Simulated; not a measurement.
LaS: changes ranked by their effect on the pressure

```yaml
crystal:
  lattice:
    - [0.00000, 2.92100, 2.92100]
    - [2.92100, 0.00000, 2.92100]
    - [2.92100, 2.92100, 0.00000]
  atoms:
    - { symbol: La, position: [0.00000, 0.00000, 0.00000] }
    - { symbol: S, position: [0.50000, 0.50000, 0.50000] }
```

Atom numbers follow the list: La1, S2.

The conventional cell has a = 5.842 Å, b = 5.842 Å, c = 5.842 Å, α = 90.00°, β = 90.00°, γ = 90.00°. La (atom 1) is surrounded by 6 S at 2.92 Å. S (atom 2) is surrounded by 6 La at 2.92 Å.

The cell is COD entry 9008660, as deposited and not checked against the literature; nothing was relaxed. It is an old determination, and later ones may differ.

Method: DFT, PBE, all-electron LAPW, scalar-relativistic.

Numerical set-up: a Γ-centred 9×9×9 k mesh, Fermi–Dirac smearing of 0.03 eV, basis error target 0.5 meV/atom, no spin polarisation.

Spin–orbit coupling is off unless a change turns it on.

In this reference run the pressure is 1.7 GPa (positive in compression). Each change below is made alone, on the same k mesh, with fractional coordinates held unless an atom is moved; x, y and z are the Cartesian axes.

Question: Order the changes by the shift of the pressure, most negative first.
A. volume scaled by 0.97
B. functional r2scan
C. volume scaled by 1.03
D. no relativity
E. spin-orbit coupling on
F. atom 2 (S) moved by (0.0000, 0.0000, 0.2000) Å

Answer: C (-2.4 GPa), E (0.0 GPa), B (+0.4 GPa), F (+1.3 GPa), D (+2.5 GPa), A (+2.9 GPa).

Cost: 7 timed runs behind this (inputs of 2 atoms) took 7.7 to 89 s of wall time each (median 14 s), on one thread of Arm Neoverse V1 (where recorded). Launch command of the longest: `dft run input.yaml --threads 1 --pin off --max-ram 2048MiB --backend cpu --events-out ev --progress --plain --runs-dir out`. Some hosts were shared, and the program was a development build.
